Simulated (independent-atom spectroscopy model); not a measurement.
**Photoelectron survey of LiAlPHO₅**

Material: LiAlPHO₅, density 2.909 g/cm³ (from a DFT-relaxed cell). Peak areas are calculated for a homogeneous solid (computed cross sections, dipole angular factors, TPP-2M paths, tabulated binding energies of the elements, no chemical shifts). The TPP-2M gap parameter is set to 0, which shortens the paths if the solid is an insulator. The tabulated P 2p energy lies about 5 eV above that of elemental phosphorus, near the values of phosphates. Listed are full shells bound by more than 14 eV, with kinetic energy above 150 eV and area above 1 % of the strongest (a doublet is listed only if both partners pass the cuts on binding and kinetic energy, and then whole if its stronger partner passes 1 %); Auger lines and the 2s levels of N, O and F are left out, and shallow levels are bands in real solids.

Conditions: photon energy 1486.7 eV, 54.7° between source and analyser.

Peaks as binding energy (eV) (assignment, relative intensity): 16.2 (P 3s, 1.1), 72.6 (Al 2p, 5.0), 117.8 (Al 2s, 6.8), 135.3 (P 2p3/2, 7.1), 136.2 (P 2p1/2, 3.6), 189.3 (P 2s, 10.3), 532.0 (O 1s, 100.0).

Q: How do the shares of the listed intensity compare with the atomic fractions?

A: O: 74.7 % of the intensity, 55.6 % of the atoms; P: 16.5 % of the intensity, 11.1 % of the atoms; Al: 8.8 % of the intensity, 11.1 % of the atoms. Subshell cross sections and mean free paths differ from peak to peak. No peak is listed for Li, H (not excited, outside the range or under the cut).
